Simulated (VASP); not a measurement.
# WS2 (P6_3/mmc) in VASP: settings compared, part 4 of 4

VASP 6.6.1. Earlier steps stand in the parts before.

**6. Relaxation of cell and atoms, r2SCAN+rVV10**

Input file INCAR:

```
SYSTEM = WS2
  PREC = Accurate
  ENCUT = 600
  EDIFF = 1E-6
  ISMEAR = 0
  SIGMA = 0.03
  LREAL = .False.
  LASPH = .True.
  NELM = 80
  ALGO = Normal
  ISIF = 3
  LWAVE = .False.
  LCHARG = .False.
  METAGGA = R2SCAN
  LMIXTAU = .True.
  LUSE_VDW = .True.
  IVDW_NL = 2
  BPARAM = 11.95
  CPARAM = 0.0093
  IBRION = 2
  NSW = 90
  EDIFFG = -0.01
  KPAR = 2
```

Input file KPOINTS:

```
Automatic mesh
0
Gamma
  12 12 3
  0 0 0
```

Input file POSCAR:

```
WS2
1.0
    3.1800000000      0.0000000000      0.0000000000
   -1.5900000000      2.7539607800      0.0000000000
    0.0000000000      0.0000000000     12.5000000000
W S
2 4
Direct
    0.3333333300      0.6666666700      0.2500000000
    0.6666666700      0.3333333300      0.7500000000
    0.3333333300      0.6666666700      0.6250000000
    0.6666666700      0.3333333300      0.1250000000
    0.3333333300      0.6666666700      0.8750000000
    0.6666666700      0.3333333300      0.3750000000
```

Potentials or basis: VASP PAW PBE potentials, release 64 (W_sv, S).

Command:

```
$ cat potpaw_PBE.64/W_sv/POTCAR potpaw_PBE.64/S/POTCAR > POTCAR
$ mpirun -np 2 vasp_std > vasp.out
```

OUTCAR:

```text
SYSTEM = WS2
   PREC = Accurate
   ENCUT = 600
   EDIFF = 1E-6
   ISMEAR = 0
   LREAL = .False.
   LASPH = .True.
   NELM = 80
   ISIF = 3
   METAGGA = R2SCAN
   IVDW_NL = 2
   BPARAM = 11.95
   IBRION = 2
   NSW = 90
   EDIFFG = -0.01

 ion  position               nearest neighbor table
   1  0.333  0.667  0.250-   4 2.41   6 2.41   4 2.41   6 2.41   4 2.41   6 2.41
   2  0.667  0.333  0.750-   3 2.41   5 2.41   3 2.41   5 2.41   3 2.41   5 2.41
   3  0.333  0.667  0.625-   2 2.41   2 2.41   2 2.41
   4  0.667  0.333  0.125-   1 2.41   1 2.41   1 2.41
   5  0.333  0.667  0.875-   2 2.41   2 2.41   2 2.41
   6  0.667  0.333  0.375-   1 2.41   1 2.41   1 2.41

  LATTYP: Found a hexagonal cell.
 ALAT       =     3.1800000000
 C/A-ratio  =     3.9308176101

  Lattice vectors:

 A1 = (   3.1800000000,   0.0000000000,   0.0000000000)
 A2 = (  -1.5900000000,   2.7539607800,   0.0000000000)
 A3 = (   0.0000000000,   0.0000000000,  12.5000000000)

Analysis of symmetry for initial positions (statically):
=====================================================================
 Subroutine PRICEL returns:
[... 192 lines left out ...]
  --------------------------------------------------------------------------------------
  -------------------------------------------------------------------------------------
  Total       -0.4794813     -0.4794813     -0.2075063      0.0000000     -0.0000000      0.0000000
  in kB       -7.0175795     -7.0175795     -3.0370157      0.0000000     -0.0000000      0.0000000
  external PRESSURE =      -5.6907249 kB  Pullay stress =       0.0000000 kB
[... 147 lines left out ...]
--------------------------------------- Ionic step        5  -------------------------------------------

 number of electron      51.9999998 magnetization

 Free energy of the ion-electron system (eV)
  ---------------------------------------------------
  ext. energy  EPLUGINS =         0.00000000
  ---------------------------------------------------
  free energy    TOTEN  =      -139.19326366 eV

  energy without entropy =     -139.19326366  energy(sigma->0) =     -139.19326366

 E-fermi :   7.3664     XC(G=0): -11.5586

 val. band max:        7.0232909103   @ k =   0.0000   0.0000   0.0000
 cond. band min:       8.1699052985   @ k =   0.1667   0.1667   0.0000
 fundamental gap:      1.1466143882
 Fermi energy:         7.3664461669

 k-point     1 :       0.0000    0.0000    0.0000
  band No.  band energies     occupation
      1     -69.5734      2.00000
      2     -69.5734      2.00000
      3     -33.1690      2.00000
      4     -33.1690      2.00000
      5     -33.0046      2.00000
      6     -33.0046      2.00000
[... 805 lines left out ...]
     30       9.3338      0.00000
     31      10.2867      0.00000

 [... further k-points ...]

------------------------ aborting loop because EDIFF is reached ----------------------------------------

  FORCE on cell =-STRESS in cart. coord.  units (eV):
  Direction    XX          YY          ZZ          XY          YZ          ZX
  --------------------------------------------------------------------------------------
  -------------------------------------------------------------------------------------
  Total        0.0068076      0.0068076     -0.0151876     -0.0000000      0.0000000     -0.0000000
  in kB        0.1000198      0.1000198     -0.2231408     -0.0000000      0.0000000     -0.0000000
  external PRESSURE =      -0.0077004 kB  Pullay stress =       0.0000000 kB
[... 21 lines left out ...]
  FREE ENERGIE OF THE ION-ELECTRON SYSTEM (eV)
  ---------------------------------------------------
  free  energy   TOTEN  =      -139.1932636588 eV

  energy  without entropy=     -139.1932636588  energy(sigma->0) =     -139.19326366

 reached required accuracy - stopping structural energy minimisation
```

OSZICAR:

```text
N       E                     dE             d eps       ncg     rms          rms(c)
DAV:   1     0.463641785028E+03    0.46364E+03   -0.31761E+04  2548   0.190E+03
DAV:   2    -0.115762424151E+03   -0.57940E+03   -0.56734E+03  2769   0.482E+02
DAV:   3    -0.153262597687E+03   -0.37500E+02   -0.36947E+02  3017   0.108E+02
[... 56 lines left out ...]
DAV:   2    -0.139193275294E+03    0.60703E-04   -0.25962E-04  2686   0.896E-02    0.298E-02
DAV:   3    -0.139193268484E+03    0.68092E-05   -0.29224E-05  2830   0.353E-02    0.158E-02
DAV:   4    -0.139193265112E+03    0.33727E-05   -0.75299E-06  2594   0.179E-02    0.117E-02
DAV:   5    -0.139193264090E+03    0.10220E-05   -0.21339E-06  1849   0.104E-02    0.266E-03
DAV:   6    -0.139193263659E+03    0.43083E-06   -0.70633E-07  1423   0.695E-03
   5 F= -.13919326E+03 E0= -.13919326E+03  d E =-.164043E-03
```

CONTCAR:

```text
WS2
   1.00000000000000
     3.1736726307674030    0.0000000000000000    0.0000000000000000
    -1.5868363153837015    2.7484811175295163    0.0000000000000000
    -0.0000000000000000   -0.0000000000000000   12.5015969966293934
  W               S
     2     4
Direct
     0.3333333300000021    0.6666666699999979    0.2500000000000000
     0.6666666699999979    0.3333333300000021    0.7500000000000000
     0.3333333300000021    0.6666666699999979    0.6249561996329532
     0.6666666699999979    0.3333333300000021    0.1249561996329533
     0.3333333300000021    0.6666666699999979    0.8750438003670468
     0.6666666699999979    0.3333333300000021    0.3750438003670467

  0.00000000E+00  0.00000000E+00  0.00000000E+00
  0.00000000E+00  0.00000000E+00  0.00000000E+00
  0.00000000E+00  0.00000000E+00  0.00000000E+00
  0.00000000E+00  0.00000000E+00  0.00000000E+00
  0.00000000E+00  0.00000000E+00  0.00000000E+00
  0.00000000E+00  0.00000000E+00  0.00000000E+00
```

Run time: 18 min. Hardware: 2 MPI ranks of Intel Xeon 6975P-C (Granite Rapids), shared host; peak memory 0.64 GiB.

Results:

* Free energy: -139.1933 eV
* Relaxed volume: 18.17 Å³/atom
* Relaxed cell: a = 3.174 Å, b = 3.174 Å, c = 12.502 Å, α = 90.00°, β = 90.00°, γ = 120.00°
* Space group after relaxing (to 0.05 Å): P6_3/mmc (No. 194)
* Energy gained by relaxing: 0.2 meV/atom
* Ionic steps: 5
* Pressure after relaxing: 0.0 GPa
* Largest force after relaxing: 0.005 eV/Å
* Band gap on the k mesh: 1.15 eV, indirect (least direct gap 1.89 eV)

Forces on the atoms (eV/Å):
```
W    0.000  0.000  0.000
W    0.000  0.000  0.000
S    0.000  0.000 -0.005
S    0.000  0.000 -0.005
S    0.000  0.000  0.005
S    0.000  0.000  0.005
```

Step by step:
| step | energy change (eV) | largest force (eV/Å) | pressure (GPa) | volume (Å³) |
| --- | --- | --- | --- | --- |
| 1 | 0.0000 | 0.0235 | -0.57 | 109.47 |
| 2 | 0.0016 | 0.1405 | 1.12 | 108.45 |
| 3 | -0.0008 | 0.0351 | 0.03 | 109.10 |
| 4 | -0.0009 | 0.0067 | -0.01 | 109.03 |
| 5 | -0.0009 | 0.0048 | 0.00 | 109.05 |

Final structure:
```
W S
1.0
     3.17367    0.00000    0.00000
    -1.58684    2.74848    0.00000
     0.00000    0.00000   12.50160
W S
2 4
Direct
  0.33333 0.66667 0.25000
  0.66667 0.33333 0.75000
  0.33333 0.66667 0.62496
  0.66667 0.33333 0.12496
  0.33333 0.66667 0.87504
  0.66667 0.33333 0.37504
```

Caveat: the PAW data sets were made with another functional, which shifts forces and pressure a little; spin-orbit coupling is left out, which moves the levels of the heavy elements; an odd mesh through Γ misses points on the zone boundary, where band edges often lie.

**7. Relaxation of cell and atoms, r2SCAN+rVV10**

This run uses another cell than the first one, of 18.17 Å³/atom, 0.996 times its volume.

INCAR, as its differences from that of step 6:

```diff
@@ -3,3 +3,3 @@
   ENCUT = 600
-  EDIFF = 1E-6
+  EDIFF = 1E-7
   ISMEAR = 0
@@ -21,3 +21,3 @@
   NSW = 90
-  EDIFFG = -0.01
+  EDIFFG = -0.005
   KPAR = 2
```

KPOINTS is that of step 6.

Input file POSCAR:

```
WS2                                     
1.0
    3.1736726308      0.0000000000      0.0000000000
   -1.5868363154      2.7484811175      0.0000000000
   -0.0000000000     -0.0000000000     12.5015969966
  W               S             
     2     4
Direct
     0.3333333300000021    0.6666666699999979    0.2500000000000000
     0.6666666699999979    0.3333333300000021    0.7500000000000000
     0.3333333300000021    0.6666666699999979    0.6249561996329532
     0.6666666699999979    0.3333333300000021    0.1249561996329533
     0.3333333300000021    0.6666666699999979    0.8750438003670468
     0.6666666699999979    0.3333333300000021    0.3750438003670467
```

Command:

```
$ cat potpaw_PBE.64/W_sv/POTCAR potpaw_PBE.64/S/POTCAR > POTCAR
$ mpirun -np 2 vasp_std > vasp.out
```

Run time: 8.4 min. Hardware: 2 MPI ranks of Intel Xeon 6975P-C (Granite Rapids), shared host; peak memory 0.64 GiB.

Results (log left out):

```
Free energy               : -139.1932 eV
Energy gained by relaxing : 0.0 meV/atom
Ionic steps               : 2
Pressure after relaxing   : 0.0 GPa
Band gap on the k mesh    : 1.15 eV, indirect (least direct gap 1.89 eV)
```

Forces on the atoms (eV/Å):
```
W    0.000  0.000  0.000
W    0.000  0.000  0.000
S    0.000  0.000 -0.002
S    0.000  0.000 -0.002
S    0.000  0.000  0.002
S    0.000  0.000  0.002
```

Final structure:
```yaml
crystal:
  lattice:
    - [3.17380, 0.00000, 0.00000]
    - [-1.58690, 2.74859, 0.00000]
    - [0.00000, 0.00000, 12.50023]
  atoms:
    - { symbol: W, position: [0.33333, 0.66667, 0.25000] }
    - { symbol: W, position: [0.66667, 0.33333, 0.75000] }
    - { symbol: S, position: [0.33333, 0.66667, 0.62494] }
    - { symbol: S, position: [0.66667, 0.33333, 0.12494] }
    - { symbol: S, position: [0.33333, 0.66667, 0.87506] }
    - { symbol: S, position: [0.66667, 0.33333, 0.37506] }
```

Levels at points of the mesh, in eV from the valence-band top:
```csv
k point,band 22,band 23,band 24,band 25,band 26,band 27,band 28,band 29,band 30,band 31
"(0.00, 0.00, 0.00)",-2.38,-2.38,-1.71,-1.15,0.00,2.43,2.43,2.44,2.44,2.50
"(0.50, 0.00, 0.00)",-2.89,-2.15,-1.98,-1.76,-1.59,2.37,2.41,2.71,2.95,3.43
```

Caveat: the PAW data sets were made with another functional, which shifts forces and pressure a little; spin-orbit coupling is left out, which moves the levels of the heavy elements; an odd mesh through Γ misses points on the zone boundary, where band edges often lie.

**8. Overview**

```tsv
level	gap on the mesh (eV)	pressure (GPa)	relaxed volume (Å³/atom)
rev-vdW-DF2	0.98	0.0	18.01
PBE	1.60	0.0	21.30
r2SCAN+rVV10	1.15	0.0	18.17
```

Alike in all rows: task relaxation of cell and atoms; potentials or basis VASP PAW PBE potentials, release 64 (W_sv, S); no spin polarisation; cell relaxed; k mesh 12 × 12 × 3; cutoff (eV) 600; smearing gaussian 0.03 eV.

Caveats: spin-orbit coupling is left out, which moves the levels of the heavy elements; an odd mesh through Γ misses points on the zone boundary, where band edges often lie; the PAW data sets were made with another functional, which shifts forces and pressure a little (some runs); this functional lacks dispersion, which binds the layers, so the pressure and a relaxed spacing across them are unreliable (some runs).

Absolute energies hang on the potentials; compare differences alone.
